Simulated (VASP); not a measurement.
The system is TbO2.

```xyz
3
Lattice="0.0000 2.6100 2.6100 2.6100 0.0000 2.6100 2.6100 2.6100 0.0000" Properties=species:S:1:pos:R:3 pbc="T T T"
Tb    0.0000    0.0000    0.0000
O     3.9150    3.9150    3.9150
O     1.3050    1.3050    1.3050
```

Program: VASP 6.6.1. Alike in all runs: task band structure; potentials or basis VASP PAW PBE potentials, release 64 (Tb, O); spin collinear, ferromagnetic start; cell as given; k mesh 7 × 7 × 7; cutoff (eV) 520; smearing fermi-dirac 0.05 eV.

Q: Order these runs on this cell by their pressure, lowest first.
A. level BLYP
B. level PBEsol
C. level LDA
D. level PW91
E. level TPSS

A: C (0.6 GPa), B (5.2 GPa), E (9.4 GPa), D (13.5 GPa), A (20.7 GPa).

Caveats: the magnetic or orbital state may not be the lowest; the PAW data sets were made with another functional, which shifts forces and pressure a little.

Runs at the PBE level aren't shown here.

Timing: 5 timed runs behind this (inputs of 3 atoms) took 3.4 to 12 min of wall time each (median 4.2 min), on one MPI rank of Intel Xeon 6975P-C (Granite Rapids). The hosts were shared with other jobs, which can slow a run.
